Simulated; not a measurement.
## SnO2: the effect of functional

Crystal: SnO2.

```
Sn O
1.0
     1.62780    0.93981    4.83239
    -1.62780    0.93981    4.83239
     0.00000   -1.87962    4.83239
Sn O
1 2
Direct
  0.50000 0.50000 0.50000
  0.76283 0.76283 0.76283
  0.23717 0.23717 0.23717
```

Measurements of this composition are mostly on another form, of space group No. 136.

The cell isn't the ideal one: volume scaled by 1.02.

Alike in all runs:

| Item | Value |
| --- | --- |
| Program | unnamed code |
| Task | single point |
| Potentials or basis | all-electron LAPW, scalar-relativistic |
| Cutoff | 348 eV (chosen from the basis error) |
| Basis error allowed | 0.002 eV/atom |
| k mesh | 10 × 10 × 10 |
| Occupations | fermi-dirac, width 0.05 eV |
| Spin | no spin polarisation |

```tsv
functional	gap on the mesh (eV)	pressure (GPa)	largest force (eV/Å)
LDA	1.66	-11.4	0.86
PBEsol	?	?	?
r2SCAN	2.30	-9.7	0.83
```

**Question.** What does the run with functional PBEsol give?

**Answer.** gap on the mesh 1.75 eV; pressure -7.6 GPa; largest force 0.59 eV/Å.

Caveats: spin-orbit coupling is left out, which moves the levels of the heavy elements.

A k mesh can miss the band edges.

Wall time of the runs with 3 atoms in the input: LDA single point, 25 s; PBEsol single point, 28 s; r2SCAN single point, 32 s. They ran on 2 threads of Arm Neoverse V1. The times give a sense of scale, and aren't a controlled comparison. The hosts were shared, and the program was a development build.
